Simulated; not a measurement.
Crystal: CrSBr.

```
Br Cr S
1.0
     3.54046    0.00000    0.00000
     0.00000    4.75547    0.00000
     0.00000    0.00000    8.39404
Br Cr S
2 2 2
Direct
  0.50000 0.50000 0.33404
  0.00000 0.00000 0.66596
  0.00000 0.50000 0.12126
  0.50000 0.00000 0.87874
  0.00000 0.00000 0.07050
  0.50000 0.50000 0.92950
```

The cell is a database's computed one.

Base run:

* Program: an electronic-structure code
* Functional: PBEsol
* Potentials or basis: all-electron LAPW, scalar-relativistic
* Cutoff: 280 eV (chosen from the basis error)
* Basis error allowed: 0.001 eV/atom
* k mesh: 8 × 6 × 3
* Occupations: fermi-dirac, width 0.05 eV
* Spin: collinear spin, ferromagnetic start
* Starting moments: [0.0, 0.0, 3.0, 3.0, 0.0, 0.0] μB

Its results: band gap on the k mesh 0.32 eV, direct; pressure -2.9 GPa; net moment 6.00 μB per cell; site moments Br +0.01; Cr +2.91; S -0.10 μB; largest force 0.340 eV/Å.

Question: The run is repeated on the same cell with these changes: functional from PBEsol to LDA; basis error allowed from 0.001 eV/atom to 0.002 eV/atom. What comes out?

Answer: Band gap on the k mesh 0.16 eV, direct; pressure -5.3 GPa; net moment 6.00 μB per cell; site moments Br +0.02; Cr +2.89; S -0.09 μB; largest force 0.499 eV/Å.

Caveats: only a ferromagnetic start was run, and an antiferromagnetic order may lie lower in energy; an odd mesh through Γ misses points on the zone boundary, where band edges often lie (some runs).

Wall time of the runs with 6 atoms in the input: LDA band structure, 96 s on 4 threads of Arm Neoverse V1; PBEsol single point, 4 min on 4 threads of AMD EPYC 7571. Launch command: `dft run input.yaml --threads 4 --pin off --max-ram 14336MiB --backend cpu --events-out ev --progress --plain --runs-dir out`. This isn't a like-for-like benchmark. The hosts were shared, so the times are rough. The program was a development build.
